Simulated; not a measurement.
## MnIr: course of a relaxation

Level of theory: DFT PBEsol, scalar-relativistic, plane waves, PAW. Run with 420 eV cutoff, 16×16×12 k-mesh, Gaussian smearing of 0.10 eV, collinear spin.

What was changed: biaxial strain in the a-b plane, c and atoms relaxed: -2.0 %.

Spin-orbit coupling is left out, which matters for the bands and energies of heavy elements.

Input:

```yaml
crystal:
  lattice:
    - [2.5718409316, 0.0, 0.0]
    - [0.0, 2.5718409316, 0.0]
    - [0.0, 0.0, 3.6578861917]
  atoms:
    - { symbol: Mn, position: [0.5, 0.5, 0.5], spin: 1.35 }
    - { symbol: Ir, position: [0.0, 0.0, 0.0] }
basis:
  ecutwfc: 420
kpoints:
  mp_grid: { grid: [16, 16, 12] }
hamiltonian:
  xc: pbesol
scf:
  occupations: { method: gaussian, width: 0.1 }
output:
  forces: true
  stress: true
  eigenvalues: true
  populations: true
magnetization:
  spin_polarized: true
relax:
  adjacent_minimum: "off"
  f_tol: 0.008
  max_steps: 40
  cell: { stress_tol: 0.05, fix: [a, b, gamma] }
```

F is the free energy. Steps run on the plane waves of an earlier cell, but the last one, and at times one on the way, on a freshly chosen basis, so a repeated geometry can differ a little in energy. The held parts of the cell keep their stress, so P needn't end at zero.

Steps:

```csv
step,F − F(1) (eV),largest force component (eV/Å),V (Å³/atom),P (GPa)
1,0.0000,0.000,12.097,9.93
2,-0.0006,0.000,12.158,8.25
3,-0.0007,0.000,12.148,8.53
4,-0.0007,0.000,12.148,8.53
```

Relaxed structure:

```xyz
2
Lattice="2.5718 0.0000 0.0000 0.0000 2.5718 0.0000 0.0000 0.0000 3.6731" Properties=species:S:1:pos:R:3 pbc="T T T"
Mn    1.2859    1.2859    1.8365
Ir    0.0000    0.0000    0.0000
```

The structure is tetragonal, space group P4/mmm (No. 123). Conventional cell: a = 2.572 Å, b = 2.572 Å, c = 3.673 Å, α = 90.00°, β = 90.00°, γ = 90.00°. Around Mn (site symmetry 4/mmm) lie 4 Mn at 2.57 Å and 8 Ir at 2.58 Å. Ir (site symmetry 4/mmm) is surrounded by 4 Ir at 2.57 Å and 8 Mn at 2.58 Å.

The run converged. The run took roughly 120 core-seconds.